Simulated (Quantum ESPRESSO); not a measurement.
# LiHg (Pm-3m) in Quantum ESPRESSO: phonons with LDA

Aim: the phonons of LiHg with LDA.

All numbers are computed with Quantum ESPRESSO 7.5; they aren't measurements. Logs are shortened: lines on timing, memory, paths and dates and some standing lists are left out, and cuts for length are marked.

## Step 1: Starting point

It takes space group Pm-3m (No. 221, cubic). The conventional cell has a = 3.287 Å, b = 3.287 Å, c = 3.287 Å, α = 90.00°, β = 90.00°, γ = 90.00°. Hg (site symmetry m-3m) has 8 Li at 2.85 Å as nearest neighbours. Li (site symmetry m-3m) is surrounded by 8 Hg at 2.85 Å.

## Step 2: Phonons, LDA

File pw.in:

```
&CONTROL
  calculation = 'scf'
  prefix = 'pwscf'
  outdir = './tmp'
  pseudo_dir = './pseudo'
  tprnfor = .true.
  tstress = .true.
  disk_io = 'low'
/
&SYSTEM
  ibrav = 0
  nat = 2
  ntyp = 2
  ecutwfc = 36
  ecutrho = 216
  nbnd = 13
  occupations = 'smearing'
  smearing = 'mv'
  degauss = 0.01999163
/
&ELECTRONS
  conv_thr = 4d-10
  electron_maxstep = 120
  mixing_beta = 0.5
/
ATOMIC_SPECIES
Hg   200.5920 Hg.LDA_PW-JTH.UPF
Li     6.9400 Li.LDA_PW-JTH.UPF
CELL_PARAMETERS angstrom
   3.2870000000    0.0000000000    0.0000000000
   0.0000000000    3.2870000000    0.0000000000
   0.0000000000    0.0000000000    3.2870000000
ATOMIC_POSITIONS crystal
Hg     0.5000000000    0.5000000000    0.5000000000
Li     0.0000000000    0.0000000000    0.0000000000
K_POINTS automatic
8 8 8 0 0 0
```

File scf2.in:

```
&CONTROL
  calculation = 'scf'
  prefix = 'pwscf'
  outdir = './tmp'
  pseudo_dir = './pseudo'
  tprnfor = .true.
  tstress = .true.
  disk_io = 'low'
/
&SYSTEM
  ibrav = 0
  nat = 2
  ntyp = 2
  ecutwfc = 36
  ecutrho = 216
  nbnd = 13
  occupations = 'smearing'
  smearing = 'mv'
  degauss = 0.01999163
/
&ELECTRONS
  conv_thr = 1d-13
  electron_maxstep = 120
  mixing_beta = 0.5
  startingpot = 'file'
  startingwfc = 'file'
/
ATOMIC_SPECIES
Hg   200.5920 Hg.LDA_PW-JTH.UPF
Li     6.9400 Li.LDA_PW-JTH.UPF
CELL_PARAMETERS angstrom
   3.2870000000    0.0000000000    0.0000000000
   0.0000000000    3.2870000000    0.0000000000
   0.0000000000    0.0000000000    3.2870000000
ATOMIC_POSITIONS crystal
Hg     0.5000000000    0.5000000000    0.5000000000
Li     0.0000000000    0.0000000000    0.0000000000
K_POINTS automatic
8 8 8 0 0 0
```

File ph.in:

```
phonons of LiHg
&INPUTPH
  prefix = 'pwscf'
  outdir = './tmp'
  tr2_ph = 1d-16
  fildyn = 'dyn'
  niter_ph = 60
  alpha_mix(1) = 0.4
/
0.0000000000 0.0000000000 0.0000000000
```

File dynmat.in:

```
&INPUT
  fildyn = 'dyn'
  asr = 'crystal'
  filout = 'dynmat.disp'
  fileig = 'dynmat.eig'
/
```

File relax_v0.99.in:

```
&CONTROL
  calculation = 'relax'
  prefix = 'pwscf'
  outdir = './tmp'
  pseudo_dir = './pseudo'
  tprnfor = .true.
  tstress = .true.
  disk_io = 'low'
  nstep = 30
  forc_conv_thr = 0.0001
  etot_conv_thr = 1d-06
/
&SYSTEM
  ibrav = 0
  nat = 2
  ntyp = 2
  ecutwfc = 36
  ecutrho = 216
  nbnd = 13
  occupations = 'smearing'
  smearing = 'mv'
  degauss = 0.01999163
/
&ELECTRONS
  conv_thr = 1d-13
  electron_maxstep = 120
  mixing_beta = 0.5
/
&IONS
  ion_dynamics = 'bfgs'
/
ATOMIC_SPECIES
Hg   200.5920 Hg.LDA_PW-JTH.UPF
Li     6.9400 Li.LDA_PW-JTH.UPF
CELL_PARAMETERS angstrom
   3.2760066068    0.0000000000    0.0000000000
   0.0000000000    3.2760066068    0.0000000000
   0.0000000000    0.0000000000    3.2760066068
ATOMIC_POSITIONS crystal
Hg     0.5000000000    0.5000000000    0.5000000000
Li     0.0000000000    0.0000000000    0.0000000000
K_POINTS automatic
8 8 8 0 0 0
```

File ph_v0.99.in:

```
phonons at 0.99 of the volume
&INPUTPH
  prefix = 'pwscf'
  outdir = './tmp'
  tr2_ph = 1d-16
  fildyn = 'dyn_v0.99'
  niter_ph = 60
  alpha_mix(1) = 0.4
/
0.0000000000 0.0000000000 0.0000000000
```

File relax_v1.01.in:

```
&CONTROL
  calculation = 'relax'
  prefix = 'pwscf'
  outdir = './tmp'
  pseudo_dir = './pseudo'
  tprnfor = .true.
  tstress = .true.
  disk_io = 'low'
  nstep = 30
  forc_conv_thr = 0.0001
  etot_conv_thr = 1d-06
/
&SYSTEM
  ibrav = 0
  nat = 2
  ntyp = 2
  ecutwfc = 36
  ecutrho = 216
  nbnd = 13
  occupations = 'smearing'
  smearing = 'mv'
  degauss = 0.01999163
/
&ELECTRONS
  conv_thr = 1d-13
  electron_maxstep = 120
  mixing_beta = 0.5
/
&IONS
  ion_dynamics = 'bfgs'
/
ATOMIC_SPECIES
Hg   200.5920 Hg.LDA_PW-JTH.UPF
Li     6.9400 Li.LDA_PW-JTH.UPF
CELL_PARAMETERS angstrom
   3.2979203460    0.0000000000    0.0000000000
   0.0000000000    3.2979203460    0.0000000000
   0.0000000000    0.0000000000    3.2979203460
ATOMIC_POSITIONS crystal
Hg     0.5000000000    0.5000000000    0.5000000000
Li     0.0000000000    0.0000000000    0.0000000000
K_POINTS automatic
8 8 8 0 0 0
```

File ph_v1.01.in:

```
phonons at 1.01 of the volume
&INPUTPH
  prefix = 'pwscf'
  outdir = './tmp'
  tr2_ph = 1d-16
  fildyn = 'dyn_v1.01'
  niter_ph = 60
  alpha_mix(1) = 0.4
/
0.0000000000 0.0000000000 0.0000000000
```

Potentials or basis: JTH 2.0 LDA.

Command:

```sh
$ OMP_NUM_THREADS=1 pw.x -in pw.in > pw.out
$ OMP_NUM_THREADS=1 pw.x -in scf2.in > scf2.out
$ OMP_NUM_THREADS=1 ph.x -in ph.in > ph.out
$ OMP_NUM_THREADS=1 dynmat.x -in dynmat.in > dynmat.out
$ OMP_NUM_THREADS=1 pw.x -in relax_v0.99.in > relax_v0.99.out
$ OMP_NUM_THREADS=1 ph.x -in ph_v0.99.in > ph_v0.99.out
$ OMP_NUM_THREADS=1 pw.x -in relax_v1.01.in > relax_v1.01.out
$ OMP_NUM_THREADS=1 ph.x -in ph_v1.01.in > ph_v1.01.out
```

pw.out:

```text
This program is part of the open-source Quantum ESPRESSO suite
     for quantum simulation of materials; please cite
         "P. Giannozzi et al., J. Phys.:Condens. Matter 21 395502 (2009);
         "P. Giannozzi et al., J. Phys.:Condens. Matter 29 465901 (2017);
         "P. Giannozzi et al., J. Chem. Phys. 152 154105 (2020);
     in publications or presentations arising from this work. More details at

     file Hg.LDA_PW-JTH.UPF: wavefunction(s)  6S 0S 6P 0P 5D 0D renormalized
     file Li.LDA_PW-JTH.UPF: wavefunction(s)  1S 2S 0S 2P 0P renormalized
     Message from routine setup:
     using ibrav=0 with symmetry is DISCOURAGED, use correct ibrav instead

     G-vector sticks info
     --------------------
     sticks:   dense  smooth     PW     G-vecs:    dense   smooth      PW
     Sum         665     437    145                12965     6979    1357

     Using Slab Decomposition

     bravais-lattice index     =            0
     lattice parameter (alat)  =       6.2115  a.u.
     unit-cell volume          =     239.6601 (a.u.)^3
     number of atoms/cell      =            2
     number of atomic types    =            2
     number of electrons       =        15.00
     number of Kohn-Sham states=           13
     kinetic-energy cutoff     =      36.0000  Ry
     charge density cutoff     =     216.0000  Ry
     scf convergence threshold =      4.0E-10
     mixing beta               =       0.5000
     number of iterations used =            8  plain     mixing
     Exchange-correlation= SLA PW NOGX NOGC
                           (   1   4   0   0   0   0   0)

     celldm(1)=   6.211530  celldm(2)=   0.000000  celldm(3)=   0.000000
     celldm(4)=   0.000000  celldm(5)=   0.000000  celldm(6)=   0.000000

     crystal axes: (cart. coord. in units of alat)
               a(1) = (   1.000000   0.000000   0.000000 )
               a(2) = (   0.000000   1.000000   0.000000 )
               a(3) = (   0.000000   0.000000   1.000000 )

     reciprocal axes: (cart. coord. in units 2 pi/alat)
               b(1) = (  1.000000  0.000000  0.000000 )
               b(2) = (  0.000000  1.000000  0.000000 )
               b(3) = (  0.000000  0.000000  1.000000 )

     PseudoPot. # 1 for Hg read from file:
     Hg.LDA_PW-JTH.UPF
     Pseudo is Projector augmented-wave + core cor, Zval = 12.0
     Generated using ATOMPAW code
     Shape of augmentation charge: SINC**2
     Using radial grid of 1128 points,  6 beta functions with:
                l(1) =   0
                l(2) =   0
                l(3) =   1
                l(4) =   1
                l(5) =   2
                l(6) =   2
     Q(r) pseudized with 0 coefficients

     PseudoPot. # 2 for Li read from file:
     Li.LDA_PW-JTH.UPF
     Pseudo is Projector augmented-wave + core cor, Zval =  3.0
     Generated using ATOMPAW code
     Shape of augmentation charge: BESSEL
     Using radial grid of  865 points,  5 beta functions with:
                l(1) =   0
                l(2) =   0
                l(3) =   0
                l(4) =   1
                l(5) =   1
     Q(r) pseudized with 0 coefficients

     atomic species   valence    mass     pseudopotential
     Hg               12.00   200.59200     Hg( 1.00)
     Li                3.00     6.94000     Li( 1.00)

     48 Sym. Ops., with inversion, found

   Cartesian axes

     site n.     atom                  positions (alat units)
         1        Hg     tau(   1) = (   0.5000000   0.5000000   0.5000000  )
         2        Li     tau(   2) = (   0.0000000   0.0000000   0.0000000  )

     number of k points=    35  Marzari-Vanderbilt smearing, width (Ry)=  0.0200
                       cart. coord. in units 2pi/alat
        k(    1) = (   0.0000000   0.0000000   0.0000000), wk =   0.0039062
        k(    2) = (   0.0000000   0.0000000   0.1250000), wk =   0.0234375
        k(    3) = (   0.0000000   0.0000000   0.2500000), wk =   0.0234375
        k(    4) = (   0.0000000   0.0000000   0.3750000), wk =   0.0234375
        k(    5) = (   0.0000000   0.0000000  -0.5000000), wk =   0.0117188
        k(    6) = (   0.0000000   0.1250000   0.1250000), wk =   0.0468750
[... 27 lines left out ...]
        k(   34) = (   0.3750000  -0.5000000  -0.5000000), wk =   0.0234375
        k(   35) = (  -0.5000000  -0.5000000  -0.5000000), wk =   0.0039062

     Dense  grid:    12965 G-vectors     FFT dimensions: (  30,  30,  30)

     Smooth grid:     6979 G-vectors     FFT dimensions: (  24,  24,  24)

     Initial potential from superposition of free atoms

     starting charge      14.9952, renormalised to      15.0000
     Starting wfcs are   27 randomized atomic wfcs

     Self-consistent Calculation

     iteration #  1     ecut=    36.00 Ry     beta= 0.50
     Davidson diagonalization with overlap
     ethr =  1.00E-02,  avg # of iterations =  3.3

     Threshold (ethr) on eigenvalues was too large:
     Diagonalizing with lowered threshold

     Davidson diagonalization with overlap
     ethr =  4.31E-04,  avg # of iterations =  4.3

     total energy              =    -798.46109410 Ry
     estimated scf accuracy    <       0.06993300 Ry

     iteration #  2     ecut=    36.00 Ry     beta= 0.50
     Davidson diagonalization with overlap
     ethr =  4.66E-04,  avg # of iterations =  2.3

     total energy              =    -798.48252931 Ry
     estimated scf accuracy    <       0.00053701 Ry

     iteration #  3     ecut=    36.00 Ry     beta= 0.50
     Davidson diagonalization with overlap
     c_bands:  1 eigenvalues not converged
     ethr =  3.58E-06,  avg # of iterations = 10.5

     total energy              =    -798.48467748 Ry
     estimated scf accuracy    <       0.00045945 Ry

     iteration #  4     ecut=    36.00 Ry     beta= 0.50
     Davidson diagonalization with overlap
     ethr =  3.06E-06,  avg # of iterations =  1.4

     total energy              =    -798.48401594 Ry
     estimated scf accuracy    <       0.00035360 Ry
[... 40 lines left out ...]
     total energy              =    -798.48415651 Ry
     estimated scf accuracy    <          3.3E-09 Ry

     iteration # 11     ecut=    36.00 Ry     beta= 0.50
     Davidson diagonalization with overlap
     ethr =  2.21E-11,  avg # of iterations =  4.5

     End of self-consistent calculation

          k = 0.0000 0.0000 0.0000 (   895 PWs)   bands (ev):

   -36.2980   0.7238   1.0904   1.0904   2.2883   2.2883   2.2883  14.1042
    14.1042  14.1042  19.3983  19.3983  20.2745

          k = 0.0000 0.0000 0.1250 (   876 PWs)   bands (ev):

   -36.2969   0.8816   1.1082   1.2458   2.2199   2.2199   2.2942  12.7113
    14.4315  14.4315  19.3799  19.9107  21.2193
[... 153 lines left out ...]
   -36.2887   1.2823   1.2958   1.3815   2.4597   2.6353   7.6085   9.9281
    12.2017  12.3898  14.4357  15.9377  16.7651

          k = 0.3750-0.5000-0.5000 (   892 PWs)   bands (ev):

   -36.2884   1.1972   1.2955   1.2955   2.5472   2.7568   8.7390  10.5071
    10.5071  13.3403  14.2237  15.3463  15.3463

          k =-0.5000-0.5000-0.5000 (   912 PWs)   bands (ev):

   -36.2885   1.2028   1.2028   1.2028   2.7604   2.7604   9.9376  11.3882
    11.3882  11.3882  14.1835  14.1835  14.1835

     the Fermi energy is     8.8789 ev

!    total energy              =    -798.48415651 Ry
     total all-electron energy =      -798.484157 Ry
     estimated scf accuracy    <          9.2E-11 Ry
     smearing contrib. (-TS)   =      -0.00063485 Ry
     internal energy E=F+TS    =    -798.48352167 Ry

     The total energy is F=E-TS. E is the sum of the following terms:
     one-electron contribution =     -17.19766459 Ry
     hartree contribution      =      17.99848836 Ry
     xc contribution           =     -15.11265726 Ry
     ewald contribution        =     -79.18273315 Ry
     one-center paw contrib.   =    -704.98895502 Ry

     convergence has been achieved in  11 iterations

     Forces acting on atoms (cartesian axes, Ry/au):

     atom    1 type  1   force =     0.00000000    0.00000000    0.00000000
     atom    2 type  2   force =     0.00000000    0.00000000    0.00000000

     Total force =     0.000000     Total SCF correction =     0.000000

     Computing stress (Cartesian axis) and pressure

          total   stress  (Ry/bohr**3)                   (kbar)     P=      -30.60
  -0.00020802   0.00000000   0.00000000          -30.60        0.00        0.00
   0.00000000  -0.00020802   0.00000000            0.00      -30.60        0.00
   0.00000000   0.00000000  -0.00020802            0.00        0.00      -30.60

=------------------------------------------------------------------------------=
   JOB DONE.
=------------------------------------------------------------------------------=
```

It took 2.6 min on 1 thread of AMD EPYC 7R43 (Zen 3), shared host; peak memory 0.09 GiB.

Results:

| Item | Value |
| --- | --- |
| Free energy | -10863.9304 eV |
| Pressure after relaxing | -3.1 GPa |
| Band gap on the k mesh | none (metal or under the smearing width) |
| Highest phonon frequency at Γ | 250 cm⁻¹ |

Levels at points of the mesh, in eV from the Fermi level:
| k point | band 4 | band 5 | band 6 | band 7 | band 8 | band 9 | band 10 | band 11 |
| --- | --- | --- | --- | --- | --- | --- | --- | --- |
| (0.00, 0.00, 0.00) | -7.79 | -6.59 | -6.59 | -6.59 | 5.23 | 5.23 | 5.23 | 10.52 |
| (0.00, 0.00, -0.50) | -7.03 | -7.03 | -6.55 | -4.53 | -2.36 | 9.44 | 9.44 | 10.11 |
| (0.00, -0.50, -0.50) | -6.94 | -6.94 | -6.14 | -1.78 | -0.97 | -0.97 | 5.57 | 10.28 |
| (-0.50, -0.50, -0.50) | -7.68 | -6.12 | -6.12 | 1.06 | 2.51 | 2.51 | 2.51 | 5.30 |

Phonon frequencies in cm⁻¹ (negative: imaginary):
```csv
q point,frequencies
"(0.000, 0.000, 0.000)",2 2 2 250 250 250
```

Mode Grüneisen parameters of phonons at Γ, in order of frequency: n/a, n/a, n/a, 2.07, 2.07, 2.07

Optical modes at Γ, degenerate ones joined:
```
cm⁻¹  components  symmetry  active in
 249           3       T1u         IR
```

Frequencies at 99 % and 101 % of the volume (pressures -2.8 and -3.3 GPa), ions relaxed:
```
mode  99 % (cm⁻¹)  101 % (cm⁻¹)  Grüneisen parameter
   4        254.8         244.5                 2.07
   5        254.8         244.5                 2.07
   6        254.8         244.5                 2.07
```

Caveat: the mesh is thin for the phonons of a metal; the cell is more than 3 GPa from zero pressure, which shifts response properties; the cutoff is low for these files, which shifts pressure and relaxed volume. The run has no spin-orbit coupling, so splittings on Hg are missing.
